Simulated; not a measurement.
Runs of the program on InTe. The structure is cubic, space group Fm-3m (No. 225). Conventional cell: a = 6.160 Å, b = 6.160 Å, c = 6.160 Å, α = 90.00°, β = 90.00°, γ = 90.00°. Around Te (site symmetry m-3m) lie 6 In at 3.08 Å. Around In (site symmetry m-3m) lie 6 Te at 3.08 Å.

```csv
task,level,potentials or basis,spin,cell,k mesh,cutoff (eV),smearing,gap on the mesh (eV),pressure (GPa)
band structure,LDA,"all-electron LAPW, relativistic spinors","SOC, no magnetisation",as given,6 × 6 × 6,199,fermi-dirac 0.05 eV,-,-1.3
single point,PBE,"all-electron LAPW, scalar-relativistic",off,as given,8 × 8 × 8,199,gaussian 0.026 eV,none,3.0
relaxation of cell and atoms,PBE+D3(BJ),"all-electron LAPW, scalar-relativistic",off,relaxed,8 × 8 × 8,-,fermi-dirac 0.05 eV,-,0.0
band structure,RPBE,"all-electron LAPW, scalar-relativistic",off,as given,8 × 8 × 8,198,fermi-dirac 0.05 eV,-,(a)
single point,PBE,"all-electron LAPW, scalar-relativistic",off,as given,8 × 8 × 8,199,gaussian 0.018 eV,none,3.0
single point,PBE,"all-electron LAPW, scalar-relativistic",off,as given,8 × 8 × 8,199,gaussian 0.016 eV,none,3.0
```

Alike in all rows: basis error allowed 0.001 eV/atom.

Q: Fill in the values left out.

A: (a) 4.7.

Caveats: the k mesh is thin for a metal, which can move the energy by tens of meV per atom (some runs); spin-orbit coupling is left out, which moves the levels of the heavy elements (some runs).

A k mesh can miss the band edges, and rows without SOC leave out spin-orbit coupling on In, Te.

A gap of «none» marks a metal or a gap under the smearing width.

Wall times with 2 atoms in the input: PBE single point (3 runs), 9.2 to 9.4 s each; RPBE band structure, 17 s; PBE+D3(BJ) cell relaxation, 25 s; LDA band structure with spin-orbit coupling, 92 s. They ran on one thread of Arm Neoverse V1. Launch command: `dft run input.yaml --threads 1 --pin off --max-ram 3072MiB --backend cpu --events-out ev --progress --plain --runs-dir out`. This isn't a like-for-like benchmark. The hosts were shared, and the program was a development build.
